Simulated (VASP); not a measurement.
A calculation with VASP 6.6.1 of La3Tl (native input, structure from a POSCAR):

The input INCAR:

```
  PREC = Accurate
  ENCUT = 550
  EDIFF = 1E-6
  ISMEAR = 0
  SIGMA = 0.1
  LREAL = False
  LASPH = True
  NELM = 80
  ALGO = Normal
  ISIF = 2
  LWAVE = False
  LCHARG = False
  GGA = CA
```

Contents of KPOINTS:

```
Automatic mesh
0
Gamma
  5 5 5
```

File POSCAR:

```
La3Tl
1.0
    5.0600000000      0.0000000000      0.0000000000
    0.0000000000      5.0600000000      0.0000000000
    0.0000000000      0.0000000000      5.0600000000
Tl La
1 3
Direct
    0.0000000000      0.0000000000      0.0000000000
    0.5000000000      0.5000000000      0.0000000000
    0.5000000000      0.0000000000      0.5000000000
    0.0000000000      0.5000000000      0.5000000000
```

Potentials or basis: VASP PAW LDA potentials, release 64 (Tl_d_GW, La_GW).

Run with:

```console
$ cat potpaw_LDA.64/Tl_d_GW/POTCAR potpaw_LDA.64/La_GW/POTCAR > POTCAR
$ mpirun -np 1 vasp_std > vasp.out
```

**Question.** Write the same calculation in another form: ASE script, structure from a POSCAR.

**Answer.** As run:

The input run.py:

```python
from ase.calculators.vasp import Vasp
from ase.dft.bandgap import bandgap
from ase.io import read

atoms = read('POSCAR')
calc = Vasp(
    directory='calc',
    xc='lda',
    pp='LDA',
    setups='gw',
    prec='Accurate',
    encut=550,
    ediff=1e-06,
    ismear=0,
    sigma=0.1,
    lreal=False,
    lasph=True,
    nelm=80,
    algo='Normal',
    isif=2,
    lwave=False,
    lcharg=True,
    lelf=True,
    lvhar=True,
    kpts=[5, 5, 5],
    gamma=True,
    nbands=32,
)
atoms.calc = calc

print('energy (eV):', atoms.get_potential_energy())
print('free energy (eV):', atoms.get_potential_energy(force_consistent=True))
print('forces (eV/A):')
print(atoms.get_forces())
print('stress (eV/A^3, Voigt):', atoms.get_stress())
print('Fermi level (eV):', calc.get_fermi_level())
gap, top, bottom = bandgap(calc)
print('band gap (eV):', gap, 'from (spin, k, band)', top, 'to', bottom)
```

The input POSCAR:

```
La3Tl
1.0
    5.0600000000      0.0000000000      0.0000000000
    0.0000000000      5.0600000000      0.0000000000
    0.0000000000      0.0000000000      5.0600000000
Tl La
1 3
Direct
    0.0000000000      0.0000000000      0.0000000000
    0.5000000000      0.5000000000      0.0000000000
    0.5000000000      0.0000000000      0.5000000000
    0.0000000000      0.5000000000      0.5000000000
```

Potentials or basis: VASP PAW LDA potentials, release 64 (Tl_d_GW, La_GW).

Run with:

```sh
$ python run.py
```

Both were run:

|  | native input, structure from a POSCAR | ASE script, structure from a POSCAR |
| --- | --- | --- |
| Pressure | -3.7 GPa | -3.7 GPa |
| Band gap on the k mesh | none (metal or under the smearing width) | none (metal or under the smearing width) |

Keys that steer only the numerical path or the files written may differ.

Timing: of two timed runs behind this (LDA single point; inputs of 4 atoms), the shorter needed 62 s of wall time and the longer 71 s, on one MPI rank of Intel Xeon Platinum 8488C (Sapphire Rapids). The hosts were shared with other jobs, which can slow a run.
